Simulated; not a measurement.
**From the elastic tensor of YRh to moduli and sound speeds**

All numbers below come from DFT PBEsol, scalar-relativistic, plane waves, PAW. Plane waves to 420 eV; Γ-centred k mesh 12×12×12; Fermi-Dirac smearing of 0.15 eV. No spin polarisation.

Symmetry: Pm-3m, No. 221, cubic system. The conventional cell has a = 3.384 Å, b = 3.384 Å, c = 3.384 Å, α = 90.00°, β = 90.00°, γ = 90.00°. Around Y (site symmetry m-3m) lie 8 Rh at 2.93 Å. Around Rh (site symmetry m-3m) lie 8 Y at 2.93 Å.

In a metal, frequencies and elastic constants depend on the k mesh and the smearing, soft modes and shear constants most.

Relaxed-ion constants (GPa, on the Cartesian axes of the calculation):
```
158.6 101.5 101.5   0.0   0.0   0.0
101.5 158.6 101.5   0.0   0.0   0.0
101.5 101.5 158.6   0.0   0.0   0.0
  0.0   0.0   0.0  39.8   0.0   0.0
  0.0   0.0   0.0   0.0  39.8   0.0
  0.0   0.0   0.0   0.0   0.0  39.8
```

Density 8.216 g/cm³; 2 atoms in 38.77 Å³.

The values that follow are for a polycrystal of randomly turned grains, by Hill's mean where one number stands.

```json
{"Bulk modulus, Voigt / Reuss / Hill": "120.6 / 120.6 / 120.6 GPa", "Shear modulus, Voigt / Reuss / Hill": "35.3 / 34.4 / 34.9 GPa", "Young's modulus": "95 GPa", "Poisson ratio": "0.368", "Pugh ratio B/G": "3.46 (over 1.75, the rule of thumb for ductile)", "Universal anisotropy index": "0.13", "Longitudinal and transverse sound speeds": "4509 and 2060 m/s", "Debye temperature from the mean sound speed": "257 K"}
```

Cost: 1 run of about 0.91 core-minutes, on Arm Neoverse V2 (shared hosts).